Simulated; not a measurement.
**Two states of CrF3**

```
Cr F
1.0
     2.51618    1.45272    4.44542
    -2.51618    1.45272    4.44542
     0.00000   -2.90544    4.44542
Cr F
2 6
Direct
  0.00000 0.00000 0.00000
  0.50000 0.50000 0.50000
  0.86530 0.63470 0.25000
  0.25000 0.86530 0.63470
  0.63470 0.25000 0.86530
  0.13470 0.36530 0.75000
  0.75000 0.13470 0.36530
  0.36530 0.75000 0.13470
```

Method: r2SCAN, with U_eff = 4.47 eV on Cr d (all-electron-ortho-atomic projectors); PAW, plane waves to 500 eV, 5×5×5 Γ-centred mesh, fermi-dirac occupations (width 0.1 eV), atoms fixed.

State A: Cr1 up, Cr2 up (collinear spin). State B: Cr1 down, Cr2 up (collinear spin).

Q: Compare the two self-consistent states.

A: They are level within 1 meV an atom.

```
state  free energy (meV/atom)  largest moment in a small sphere (μB)  net moment (μB/cell)  gap on mesh (eV)  pressure (GPa)  largest force (eV/Å)
    A                     0.7                                   2.45                  6.00              4.22             0.3                  0.10
    B                     0.0                                   2.44                  0.00              4.95             0.1                  0.07
```

Origin: a database entry at a rescaled volume. Caveats: an odd or shifted mesh can miss the band edges, so this level's true gap may be smaller.

Time and hardware: of two timed runs behind this (inputs of 8 atoms), the shorter took 1.9 min of wall time and the longer 4.5 min, on one thread (processor not recorded). The program was a development build.
